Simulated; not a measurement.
**LDA, PBE, PBEsol and r²SCAN on BeTe**

```
Be Te
1.0
     0.00000    2.77000    2.77000
     2.77000    0.00000    2.77000
     2.77000    2.77000    0.00000
Be Te
1 1
Cartesian
  0.0000 0.0000 0.0000
  4.1550 4.1550 4.1550
```

Atom numbers follow the list: Be1, Te2.

The cell is COD entry 9008838, as deposited and not checked against the literature; nothing was relaxed. It differs from other determinations.

Spin–orbit coupling is left out, though it moves levels of the heavy atoms by tenths of an eV or more.

One fixed cell is solved with several functionals by LAPW (all electrons), scalar-relativistically. A positive pressure means that the functional wants a larger cell.

Sampling and basis: a Γ-centred 11×11×11 k mesh, Fermi–Dirac smearing of 0.05 eV, basis error target 0.5 meV/atom, no spin polarisation.

| setting | P (GPa) | gap over the k mesh and a high-symmetry path (eV) | lowest level at Γ above −25 eV, from the valence-band top or, without a gap, the Fermi level (eV) |
| --- | --- | --- | --- |
| PBE | 4.27 | ? | -12.63 |
| LDA | ? | 1.77 | -12.68 |
| PBEsol | 2.24 | 1.75 | -12.67 |
| r²SCAN | 4.24 | 2.22 | -13.14 |

(1) Fill in "gap over the k mesh and a high-symmetry path (eV)" for the row "PBE".

(2) Fill in "P (GPa)" for the row "LDA".

Results:

(1) 1.86.

(2) 0.51.

Run times: 4 timed runs behind this (inputs of 2 atoms) took 13 to 20 s of wall time each, on one thread (processor not recorded). The program was a development build.
